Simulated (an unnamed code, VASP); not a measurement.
# AlPt3: VASP beside the unnamed code

INCAR

```
PREC = Accurate ; ENCUT = 520
EDIFF = 1E-7 ; ISMEAR = -1
SIGMA = 0.05 ; LREAL = F
LASPH = T ; NELM = 80
ALGO = Normal ; ISIF = 2
LWAVE = F ; LCHARG = F
GGA = PE ; NBANDS = 24
```

KPOINTS

```
Automatic mesh
0
Gamma
  7 7 7
```

File POSCAR:

```
AlPt3
1.0
    3.9411209226      0.0000000000      0.0000000000
    0.0000000000      3.9411209226      0.0000000000
    0.0000000000      0.0000000000      3.9411209226
Pt Al
3 1
Direct
    0.5000000000      0.0000000000      0.5000000000
    0.5000000000      0.5000000000      0.0000000000
    0.0000000000      0.5000000000      0.5000000000
    0.0000000000      0.0000000000      0.0000000000
```

The input input.yaml:

```yaml
crystal:
  lattice:
    - [3.9411209226, 0.0, 0.0]
    - [0.0, 3.9411209226, 0.0]
    - [0.0, 0.0, 3.9411209226]
  atoms:
    - { symbol: Pt, position: [0.5, 0.0, 0.5] }
    - { symbol: Pt, position: [0.5, 0.5, 0.0] }
    - { symbol: Pt, position: [0.0, 0.5, 0.5] }
    - { symbol: Al, position: [0.0, 0.0, 0.0] }
hamiltonian:
  xc: pbe
  pseudopotentials: { kind: paw }
kpoints:
  mp_grid: { grid: [7, 7, 7] }
scf:
  occupations: { method: fermi_dirac, width: 0.05 }
output:
  forces: true
  stress: true
  eigenvalues: true
```

Change from the starting cell: volume scaled by 1.04.

Alike in both runs: task single point; functional PBE; k mesh 7 × 7 × 7; occupations fermi-dirac, width 0.05 eV; no spin polarisation.

|  | VASP | unnamed code |
| --- | --- | --- |
| version | VASP 6.6.1 | unnamed code |
| potentials or method | VASP PAW PBE potentials, release 64 (Pt, Al) | unnamed-code PAW |
| plane-wave cutoff (eV) | 520 | 420 |
| valence electrons in the cell | 33 | 57 |

|  | VASP | unnamed code | unnamed code less VASP |
| --- | --- | --- | --- |
| gap on the k mesh at the Fermi level (eV) | none | none | - |
| pressure (GPa) | -3.9 | -3.6 | +0.36 |

A gap of «none» marks a metal or a gap that the smearing closes. The two sets of potentials don't hold the same shells in valence.

The runs have no spin-orbit coupling, so splittings on Pt are missing.

How long it took:

- unnamed code: 0.99 s of wall time on 2 threads of an Arm Neoverse V2, started by `dft run input.yaml --threads 2 --pin off --max-ram 5120MiB --backend cpu --events-out ev --progress --plain --runs-dir out`.

Each time is that of a single run on a host shared with other jobs, which can slow it. A run may also have computed things that aren't shown. The unnamed code was a development build.
